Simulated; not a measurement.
# LiAlO2: energies, forces and stress near the listed structure

Aim: see how energy, forces, stress and gap of LiAlO2 answer to further strains and shifts, swapped elements, other functionals. Nothing is relaxed unless a step says so.

Program: an electronic-structure code. Level of theory: DFT PBE, scalar-relativistic, plane waves, PAW. These are calculated values, not measurements.

### Step 1. The structure to begin with

It takes space group R-3m (No. 166, trigonal). The conventional cell has a = 2.793 Å, b = 2.793 Å, c = 14.117 Å, α = 90.00°, β = 90.00°, γ = 120.00°. Li (site symmetry -3m) has 6 O at 2.09 Å as nearest neighbours. Al (site symmetry -3m) is surrounded by 6 O at 1.91 Å. Around O (site symmetry 3m) lie 3 Al at 1.91 Å and 3 Li at 2.09 Å.

Coordinates:

```
CELL_PARAMETERS angstrom
1.39662 0.80634 4.70567
-1.39662 0.80634 4.70567
0.00000 -1.61267 4.70567
ATOMIC_POSITIONS crystal
Li 0.00000 0.00000 0.00000
Al 0.50000 0.50000 0.50000
O 0.23861 0.23861 0.23861
O 0.76139 0.76139 0.76139
```

The structure comes from the Materials Project (structure only).

### Step 2. One element swapped, cell strained: Al → Ga, first probe

What differs from the listed cell: Ga takes all sites of Al, and lengths are scaled by 1.002 as a first guess of the size; strain xx, yy, zz, yz, xz, xy = -0.9, -0.9, +2.1, +0.0, +0.0, +0.0 %; atoms moved by 0.25 Å root mean square, at most 0.35 Å.

The input, input.yaml:

```yaml
crystal:
  lattice:
    - [1.3855685069, 0.7999583505, 4.8098399514]
    - [-1.3855685069, 0.7999583505, 4.8098399514]
    - [0.0, -1.5999167009, 4.8098399514]
  atoms:
    - { symbol: Li, position: [0.0, 0.0, 0.0] }
    - { symbol: Ga, position: [0.5, 0.5, 0.5] }
    - { symbol: O, position: [0.2636512158, 0.2636512158, 0.2636512158] }
    - { symbol: O, position: [0.7363487842, 0.7363487842, 0.7363487842] }
basis:
  ecutwfc: 420
kpoints:
  mp_grid: { grid: [9, 9, 9] }
hamiltonian:
  xc: pbe
scf:
  occupations: { method: gaussian, width: 0.1 }
output:
  forces: true
  stress: true
  eigenvalues: true
```

The log of the run:

```text
[... 36 lines left out ...]
SCF 1 converged in 6 iterations: F = -5123.602562 eV  dr2 = 2.64e-9
SCF converged after 6 iterations
Free energy (F): -5123.602562 eV
Harris-Foulkes:  -5123.602562 eV  (|F-HF|=1.68e-9)
Internal energy: -5123.602562 eV  (E = F + TS)
E sigma→0 (E₀):  -5123.602562 eV
Fermi energy:    10.409442 eV
--- Per-component energies (eV) ---
  E_band       = -61.244222
  E_kinetic    = 492.946622
  E_local      = -2287.701851  (includes V_loc(G=0)·N_el)
  E_nonlocal   = 495.389884
  E_hartree    = 1004.776894
  E_xc         = -228.167410
  E_vxc        = -261.720568  (∫ρ·V_xc dr)
  E_paw        = -2334.390568  (= ΣΔE_a)
  E_vpaw       = -509.716303  (= ΣTr[D̂ρ^β])
  E_aug_tail   = 0.004505  (compensation charges beyond the density's cutoff)
  E_ewald      = -2266.460638
  E_smearing   = -0.000000  (= −TS)
  E_closure    = -0.000000  (closes the sum)
  Σ components = -5123.602562   (vs F -5123.602562, Δ=0.00e0)
--- Forces (eV/Å), atoms counted from 1 ---
  atom   1  Li    -0.00000000     0.00000000    -0.00000000
  atom   2  Ga    -0.00000000     0.00000000     0.00000000
  atom   3  O     -0.00000000    -0.00000000    -5.02217542
  atom   4  O      0.00000000     0.00000000     5.02217542
  max |Σ_I F_I| component: 8.88e-16 eV/Å
--- Stress (GPa, compression-positive) ---
       27.369251       0.000000       0.000000
        0.000000      27.369251      -0.000000
        0.000000      -0.000000     -20.232410
  P = ⅓ Tr σ = 11.5020 GPa (115.020 kbar)
--- Band table (eV; the first three rows and the last of 85) ---
  k-point 0: bands = ["-32.6124", "-9.2975", "-7.7916", "-4.5544", "-4.5544", "-4.5374", "-4.2067", "-4.2067", "2.0420", "8.2975", "8.9508", "8.9508", "9.1097", "9.1097", "11.5598", "16.7888", "23.6447", "23.6447"]
  k-point 1: bands = ["-32.6052", "-9.1486", "-7.7518", "-4.5609", "-4.5120", "-4.4877", "-4.2165", "-4.1748", "2.1963", "7.7742", "8.4049", "8.7275", "8.7971", "9.0120", "12.0759", "17.4164", "22.0739", "23.4524"]
  k-point 2: bands = ["-32.5867", "-8.7452", "-7.6485", "-4.5945", "-4.4036", "-4.3685", "-4.2404", "-4.0687", "2.6767", "6.3316", "7.1248", "8.4658", "8.4755", "8.7313", "12.9179", "18.5657", "19.3779", "22.8382"]
  k-point 84: bands = ["-32.6050", "-8.6541", "-8.3970", "-4.5636", "-4.5118", "-4.4730", "-4.2155", "-4.1948", "3.4087", "6.0199", "8.2453", "8.5716", "8.7626", "9.2387", "13.3708", "17.6414", "21.6560", "22.5357"]
```

Wall time 3.3 s (1 thread of an x86-64 CPU, shared host); peak memory 0.39 GiB.

### Step 3. Substitution of an element, cell strained: Al → Ga

input.yaml: that of step 2 with these lines changed.

```diff
@@ -13,3 +13,3 @@
 kpoints:
-  mp_grid: { grid: [9, 9, 9] }
+  mp_grid: { grid: [12, 12, 12] }
 hamiltonian:
@@ -17,3 +17,3 @@
 scf:
-  occupations: { method: gaussian, width: 0.1 }
+  occupations: { method: gaussian, width: 0.02 }
 output:
```

The log of the run:

```text
Warning: RAYON_NUM_THREADS=1 ignored (pool sized by the plan → 1); use --threads N
basis.fft_grid_basis auto: the FFT boxes are laid along the combinations [[1, 0, -1], [0, 1, -1], [0, 0, 1]] of the cell's own vectors, 2.771, 2.771 and 5.069 Å long. The dense box has 20×20×36 points. Along the cell's own vectors, as sized, it would have 36×36×36, 3.24 times as many. Of the 12 symmetry operations that the crystal satisfies within crystal.symmetry.tolerance (time reversal apart; of a slab, those that keep its plane) the dense box along the cell's own vectors carries 12, and the one as laid loses 8 of those. basis.fft_grid_basis: typed keeps the cell's own vectors: state it where this run's energies or levels are differenced outside the engine with another run's, or held beside a run that keeps those vectors.
Engine: dft, x86_64-unknown-linux-gnu
Pseudopotentials: kind: paw
Pseudopotential: Li, paw, valence charge 3, recommended cutoff 420 eV (normal), Li.paw
Pseudopotential: Ga, paw, valence charge 13, recommended cutoff 420 eV (normal), Ga.paw
Pseudopotential: O, paw, valence charge 6, recommended cutoff 420 eV (normal), O.paw
Functional definition: PBE
  parameter kappa = 0.804
  parameter beta = 0.06672455060314922
  exchange = pbe_x(kappa = kappa, mu = beta*pi^2/3)
  correlation = pbe_c(beta = beta)
Crystal: 4 atoms, lattice volume = 31.987 Å³
Basis set: ecut = 420 eV, 641 PW (Γ), FFT grids on a1−a3, a2−a3, a3, exchange–correlation on 40×40×72 points (8 copies of the dense FFT grid, shifted against one another)
Bands: 18, of which v1, the nominal top of the filled ones, is band 14 counted from 1 (13 counted from 0)
Symmetry: 12 space group operations
Space group: R-3m (ITA 166), of the structure as read, at distance tolerance 3.2e-5 Å
k-points: 189 of 1728
Non-local potential: Li, projectors of the file, l = 0: 3, l = 1: 2, l = 2: 1
Non-local potential: Ga, projectors of the file, l = 0: 2, l = 1: 2, l = 2: 3, l = 3: 1
Non-local potential: O, projectors of the file, l = 0: 2, l = 1: 2, l = 2: 1
PAW form: soft (Blöchl's): semilocal exchange-correlation on the pseudo side does not see the compensation charge
PAW one-centre angular grid: Li, 110 points (default); XC on 64 Gauss nodes
PAW one-centre angular grid: Ga, 590 points (default); XC on 64 Gauss nodes
PAW one-centre angular grid: O, 110 points (default); XC on 64 Gauss nodes
Initial density: superposition of atomic densities (neutral atoms: chi_scale 0, normalization atom), corrected by the library's trained network
Initial wavefunctions: pseudopotential atomic-orbital guess
Functional: x = pbe(κ = 0.804, μ = 0.2195149727645171), c = pbe(β = 0.06672455060314922)
SCF iter   1: F=—  HF=-5123.602666 eV  |F-HF|=—  |Δ(HF+E_count)|=         —  Δρ=2.68e-3  dr2=1.45e-3  ethr=1.77e-3  ⟨swp⟩=6.0  Hψ=15160  notcnv=0
preconditioner: auto → none  [insulator: Δε(μ)=2.300 eV  Ē_g=17.577 eV  σ=0.020 eV  W_gap=1.00  n_scr=10 (ndim 8)  ℏωp=33.5 eV  f_vac=0.000  D(μ)=0.00/eV (n_scr^D=0)  ε∞_Penn≈4.6]
SCF iter   2: F=—  HF=-5123.602514 eV  |F-HF|=—  |Δ(HF+E_count)|=   1.52e-4  Δρ=8.94e-4  dr2=1.41e-4  ethr=5.19e-6  ⟨swp⟩=2.0  Hψ=7576  notcnv=0
SCF iter   3: F=—  HF=-5123.602570 eV  |F-HF|=—  |Δ(HF+E_count)|=   5.51e-5  Δρ=3.14e-4  dr2=1.76e-5  ethr=5.03e-7  ⟨swp⟩=2.0  Hψ=5485  notcnv=0
SCF iter   4: F=—  HF=-5123.602613 eV  |F-HF|=—  |Δ(HF+E_count)|=   4.34e-5  Δρ=9.56e-5  dr2=7.25e-7  ethr=6.28e-8  ⟨swp⟩=2.4  Hψ=5907  notcnv=0
iter 5 did not close the SCF: its close was put off for the readings that it lacked (scf_convergence_deferred on its scf_iter line)
SCF iter   5: F=-5123.602615 eV  HF=-5123.602615 eV  |F-HF|=3.99e-8  |Δ(HF+E_count)|=   2.15e-6  Δρ=1.17e-5  dr2=5.86e-8  ethr=2.59e-9  ⟨swp⟩=2.0  Hψ=5860  notcnv=0
SCF iter   6: F=-5123.602615 eV  HF=-5123.602615 eV  |F-HF|=1.00e-9  |Δ(HF+E_count)|=   8.92e-9  Δρ=3.72e-6  dr2=2.41e-9  ethr=2.09e-10  ⟨swp⟩=2.1  Hψ=11966  notcnv=0
SCF 1 converged in 6 iterations: F = -5123.602615 eV  dr2 = 2.41e-9
SCF converged after 6 iterations
Free energy (F): -5123.602615 eV
Harris-Foulkes:  -5123.602615 eV  (|F-HF|=1.00e-9)
Internal energy: -5123.602615 eV  (E = F + TS)
E sigma→0 (E₀):  -5123.602615 eV
Fermi energy:    10.406682 eV
--- Per-component energies (eV) ---
  E_band       = -61.244544
  E_kinetic    = 492.946010
  E_local      = -2287.701577  (includes V_loc(G=0)·N_el)
  E_nonlocal   = 495.390182
  E_hartree    = 1004.776773
  E_xc         = -228.167408
  E_vxc        = -261.720554  (∫ρ·V_xc dr)
  E_paw        = -2334.390462  (= ΣΔE_a)
  E_vpaw       = -509.716195  (= ΣTr[D̂ρ^β])
  E_aug_tail   = 0.004505  (compensation charges beyond the density's cutoff)
  E_ewald      = -2266.460638
  E_smearing   = -0.000000  (= −TS)
  E_closure    = -0.000000  (closes the sum)
  Σ components = -5123.602615   (vs F -5123.602615, Δ=0.00e0)
--- Forces (eV/Å), atoms counted from 1 ---
  atom   1  Li    -0.00000000     0.00000000     0.00000000
  atom   2  Ga    -0.00000000     0.00000000    -0.00000000
  atom   3  O     -0.00000000    -0.00000000    -5.02205376
  atom   4  O      0.00000000     0.00000000     5.02205376
  max |Σ_I F_I| component: 8.88e-16 eV/Å
--- Stress (GPa, compression-positive) ---
       27.367098       0.000000       0.000000
        0.000000      27.367098      -0.000000
        0.000000      -0.000000     -20.230439
  P = ⅓ Tr σ = 11.5013 GPa (115.013 kbar)
--- Band table (eV; the first three rows and the last of 189) ---
  k-point 0: bands = ["-32.6124", "-9.2975", "-7.7916", "-4.5544", "-4.5544", "-4.5374", "-4.2067", "-4.2067", "2.0420", "8.2975", "8.9507", "8.9507", "9.1096", "9.1096", "11.5598", "16.7888", "23.6447", "23.6447"]
  k-point 1: bands = ["-32.6082", "-9.2130", "-7.7688", "-4.5570", "-4.5302", "-4.5095", "-4.2123", "-4.1892", "2.1283", "8.0196", "8.6793", "8.7916", "8.8603", "9.0556", "11.8808", "17.1633", "22.6389", "23.5412"]
  k-point 2: bands = ["-32.5969", "-8.9722", "-7.7065", "-4.5743", "-4.4635", "-4.4315", "-4.2274", "-4.1313", "2.3943", "7.1041", "7.7788", "8.6166", "8.6407", "8.8896", "12.4994", "18.0012", "20.7526", "23.1870"]
  k-point 188: bands = ["-32.6123", "-8.8028", "-8.4683", "-4.5542", "-4.5542", "-4.5158", "-4.2058", "-4.2058", "3.4149", "5.9024", "8.8013", "8.8013", "9.2460", "9.2460", "13.3120", "17.0739", "21.3215", "24.4299"]
```

Run time: 5.8 s. Hardware: 1 thread of an x86-64 CPU, shared host; peak memory 0.43 GiB.

### Step 4. One element swapped, cell strained: Al → Ga, first probe

What differs from the listed cell: Ga takes all sites of Al, and lengths are scaled by 1.002 as a first guess of the size; strain xx, yy, zz, yz, xz, xy = +3.4, +3.4, +3.4, +0.0, +0.0, +0.0 %.

The input, input.yaml:

```yaml
crystal:
  lattice:
    - [1.4468226284, 0.835323434, 4.8748333303]
    - [-1.4468226284, 0.835323434, 4.8748333303]
    - [0.0, -1.6706468679, 4.8748333303]
  atoms:
    - { symbol: Li, position: [0.0, 0.0, 0.0] }
    - { symbol: Ga, position: [0.5, 0.5, 0.5] }
    - { symbol: O, position: [0.23860672, 0.23860672, 0.23860672] }
    - { symbol: O, position: [0.76139328, 0.76139328, 0.76139328] }
basis:
  ecutwfc: 420
kpoints:
  mp_grid: { grid: [9, 9, 9] }
hamiltonian:
  xc: pbe
scf:
  occupations: { method: gaussian, width: 0.1 }
output:
  forces: true
  stress: true
  eigenvalues: true
```

The log of the run:

```text
Warning: RAYON_NUM_THREADS=1 ignored (pool sized by the plan → 1); use --threads N
basis.fft_grid_basis auto: the FFT boxes are laid along the combinations [[1, 0, -1], [0, 1, -1], [0, 0, 1]] of the cell's own vectors, 2.894, 2.894 and 5.153 Å long. The dense box has 20×20×36 points. Along the cell's own vectors, as sized, it would have 36×36×36, 3.24 times as many. Of the 12 symmetry operations that the crystal satisfies within crystal.symmetry.tolerance (time reversal apart; of a slab, those that keep its plane) the dense box along the cell's own vectors carries 12, and the one as laid loses 8 of those. basis.fft_grid_basis: typed keeps the cell's own vectors: state it where this run's energies or levels are differenced outside the engine with another run's, or held beside a run that keeps those vectors.
Engine: dft, x86_64-unknown-linux-gnu
Pseudopotentials: kind: paw
Pseudopotential: Li, paw, valence charge 3, recommended cutoff 420 eV (normal), Li.paw
Pseudopotential: Ga, paw, valence charge 13, recommended cutoff 420 eV (normal), Ga.paw
Pseudopotential: O, paw, valence charge 6, recommended cutoff 420 eV (normal), O.paw
Functional definition: PBE
  parameter kappa = 0.804
  parameter beta = 0.06672455060314922
  exchange = pbe_x(kappa = kappa, mu = beta*pi^2/3)
  correlation = pbe_c(beta = beta)
Crystal: 4 atoms, lattice volume = 35.349 Å³
Basis set: ecut = 420 eV, 677 PW (Γ), FFT grids on a1−a3, a2−a3, a3, exchange–correlation on 40×40×72 points (8 copies of the dense FFT grid, shifted against one another)
Bands: 18, of which v1, the nominal top of the filled ones, is band 14 counted from 1 (13 counted from 0)
Symmetry: 12 space group operations
Space group: R-3m (ITA 166), of the structure as read, at distance tolerance 3.3e-5 Å
k-points: 85 of 729
Non-local potential: Li, projectors of the file, l = 0: 3, l = 1: 2, l = 2: 1
Non-local potential: Ga, projectors of the file, l = 0: 2, l = 1: 2, l = 2: 3, l = 3: 1
Non-local potential: O, projectors of the file, l = 0: 2, l = 1: 2, l = 2: 1
PAW form: soft (Blöchl's): semilocal exchange-correlation on the pseudo side does not see the compensation charge
PAW one-centre angular grid: Li, 110 points (default); XC on 64 Gauss nodes
PAW one-centre angular grid: Ga, 590 points (default); XC on 64 Gauss nodes
PAW one-centre angular grid: O, 110 points (default); XC on 64 Gauss nodes
Initial density: superposition of atomic densities (neutral atoms: chi_scale 0, normalization atom), corrected by the library's trained network
Initial wavefunctions: pseudopotential atomic-orbital guess
Functional: x = pbe(κ = 0.804, μ = 0.2195149727645171), c = pbe(β = 0.06672455060314922)
SCF iter   1: F=—  HF=-5125.332623 eV  |F-HF|=—  |Δ(HF+E_count)|=         —  Δρ=1.39e-3  dr2=3.43e-4  ethr=1.77e-3  ⟨swp⟩=5.0  Hψ=6936  notcnv=0
preconditioner: auto → none  [insulator: Δε(μ)=4.317 eV  Ē_g=18.382 eV  σ=0.100 eV  W_gap=1.00  n_scr=10 (ndim 8)  ℏωp=31.8 eV  f_vac=0.000  D(μ)=0.00/eV (n_scr^D=0)  ε∞_Penn≈4.0]
SCF iter   2: F=—  HF=-5125.332906 eV  |F-HF|=—  |Δ(HF+E_count)|=   2.84e-4  Δρ=5.83e-4  dr2=4.53e-5  ethr=1.22e-6  ⟨swp⟩=2.0  Hψ=3269  notcnv=0
SCF iter   3: F=—  HF=-5125.332995 eV  |F-HF|=—  |Δ(HF+E_count)|=   8.82e-5  Δρ=1.01e-4  dr2=1.57e-6  ethr=1.62e-7  ⟨swp⟩=2.0  Hψ=2236  notcnv=0
SCF iter   4: F=—  HF=-5125.332998 eV  |F-HF|=—  |Δ(HF+E_count)|=   3.74e-6  Δρ=2.73e-5  dr2=4.34e-7  ethr=5.61e-9  ⟨swp⟩=2.0  Hψ=2537  notcnv=0
iter 5 did not close the SCF: its close was put off for the readings that it lacked (scf_convergence_deferred on its scf_iter line)
SCF iter   5: F=-5125.332998 eV  HF=-5125.332998 eV  |F-HF|=4.58e-9  |Δ(HF+E_count)|=   9.49e-8  Δρ=6.07e-6  dr2=5.97e-9  ethr=1.55e-9  ⟨swp⟩=2.0  Hψ=2465  notcnv=0
SCF iter   6: F=-5125.332998 eV  HF=-5125.332998 eV  |F-HF|=1.28e-9  |Δ(HF+E_count)|=   6.76e-9  Δρ=2.31e-6  dr2=6.83e-10  ethr=2.13e-11  ⟨swp⟩=1.9  Hψ=4761  notcnv=0
SCF 1 converged in 6 iterations: F = -5125.332998 eV  dr2 = 6.83e-10
SCF converged after 6 iterations
Free energy (F): -5125.332998 eV
Harris-Foulkes:  -5125.332998 eV  (|F-HF|=1.28e-9)
Internal energy: -5125.332998 eV  (E = F + TS)
E sigma→0 (E₀):  -5125.332998 eV
Fermi energy:    9.651758 eV
--- Per-component energies (eV) ---
  E_band       = -92.734209
  E_kinetic    = 494.019966
  E_local      = -2804.251087  (includes V_loc(G=0)·N_el)
  E_nonlocal   = 497.052280
  E_hartree    = 1247.615193
  E_xc         = -228.145804
  E_vxc        = -261.736292  (∫ρ·V_xc dr)
  E_paw        = -2336.668381  (= ΣΔE_a)
  E_vpaw       = -513.053881  (= ΣTr[D̂ρ^β])
  E_aug_tail   = 0.004830  (compensation charges beyond the density's cutoff)
  E_ewald      = -1994.959996
  E_smearing   = -0.000000  (= −TS)
  E_closure    = -0.000000  (closes the sum)
  Σ components = -5125.332998   (vs F -5125.332998, Δ=0.00e0)
--- Forces (eV/Å), atoms counted from 1 ---
  atom   1  Li    -0.00000000     0.00000000    -0.00000000
  atom   2  Ga    -0.00000000     0.00000000    -0.00000000
  atom   3  O     -0.00000000     0.00000000     1.14838600
  atom   4  O      0.00000000    -0.00000000    -1.14838600
  max |Σ_I F_I| component: 2.96e-29 eV/Å
--- Stress (GPa, compression-positive) ---
       12.111519       0.000000       0.000000
        0.000000      12.111519      -0.000000
        0.000000      -0.000000       8.337459
  P = ⅓ Tr σ = 10.8535 GPa (108.535 kbar)
--- Band table (eV; the first three rows and the last of 85) ---
  k-point 0: bands = ["-35.5339", "-11.0641", "-9.0385", "-4.9174", "-4.9174", "-4.8375", "-4.5817", "-4.5817", "2.7856", "7.0634", "7.0634", "7.1363", "7.3337", "7.3337", "11.8134", "14.6976", "19.8276", "21.3720"]
  k-point 1: bands = ["-35.5309", "-10.9098", "-9.0509", "-4.8826", "-4.8515", "-4.8051", "-4.5871", "-4.5639", "2.8385", "6.1720", "6.7612", "6.7791", "7.2482", "7.3782", "12.5229", "15.3930", "19.4962", "20.7959"]
  k-point 2: bands = ["-35.5232", "-10.4864", "-9.0857", "-4.8103", "-4.8092", "-4.7070", "-4.5820", "-4.3948", "2.9011", "4.6226", "5.7626", "6.2465", "7.1502", "7.3294", "13.8679", "16.6438", "18.5896", "20.1254"]
  k-point 84: bands = ["-35.5308", "-10.8256", "-9.1985", "-4.8820", "-4.8566", "-4.7838", "-4.5870", "-4.5678", "3.5664", "5.6744", "6.3495", "6.6943", "7.0591", "7.4605", "13.5304", "15.4857", "19.3224", "20.6562"]
```

Run time: 3.3 s. Hardware: 1 thread of an x86-64 CPU, shared host; peak memory 0.39 GiB.

(Part 1 of 2 ends here.)
